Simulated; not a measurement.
# Cu3Pd under changes of volume

One of the cells (12.561 Å³/atom); the others are scaled copies at fixed shape and fractional positions:

```
CELL_PARAMETERS angstrom
3.69000 0.00000 0.00000
0.00000 3.69000 0.00000
0.00000 0.00000 3.69000
ATOMIC_POSITIONS crystal
Pd 0.00000 0.00000 0.00000
Cu 0.50000 0.50000 0.00000
Cu 0.50000 0.00000 0.50000
Cu 0.00000 0.50000 0.50000
```

* Program: an electronic-structure code
* Functional: LDA
* Potentials or basis: built-in PAW
* Cutoff: 420 eV (not typed: the program's choice for these potentials)
* k mesh: 7 × 7 × 7
* Occupations: fermi-dirac, width 0.05 eV
* Spin: no spin polarisation

| volume (Å³/atom) | energy over the lowest point (meV/atom) | pressure (GPa) |
| --- | --- | --- |
| 11.807 | 0.00 | -0.2 |
| 12.058 | 3.52 | -4.1 |
| 12.310 | 12.82 | -7.6 |
| 12.561 | 27.20 | -10.6 |
| 12.812 | 46.03 | -13.3 |
| 13.063 | ? | ? |
| 13.315 | 94.87 | -17.6 |

Problem. What does the run at 13.063 Å³/atom give?

Solution. Energy over the lowest point 68.75 meV/atom; pressure -15.6 GPa.

Worked out: A Birch-Murnaghan fit of order 3 (a polynomial in V^(-2/3)) to the other rows has its minimum at 11.79 Å³/atom, just outside them, with B0 = V·E''(V) = 199 GPa and B' = 5.2. It gives 68.70 meV/atom at 13.063 Å³/atom, against the run's 68.75, and -dE/dV = -15.6 GPa, against -15.6.

Energies are extrapolated to zero smearing.

Caveats: the PAW data sets come from PBE, with cores solved anew for the run's functional, which leaves a small shift of forces and pressure.

Timing: 7 timed runs behind this (LDA single point; inputs of 4 atoms) took 2.2 to 3.2 s of wall time each (median 2.4 s), on one thread of Intel Xeon at 2.3 GHz. Launch command: `dft run input.yaml --threads 1 --pin off --max-ram 3584MiB --backend cpu --events-out ev --progress --plain --runs-dir out`. The hosts were shared, and the program was a development build.
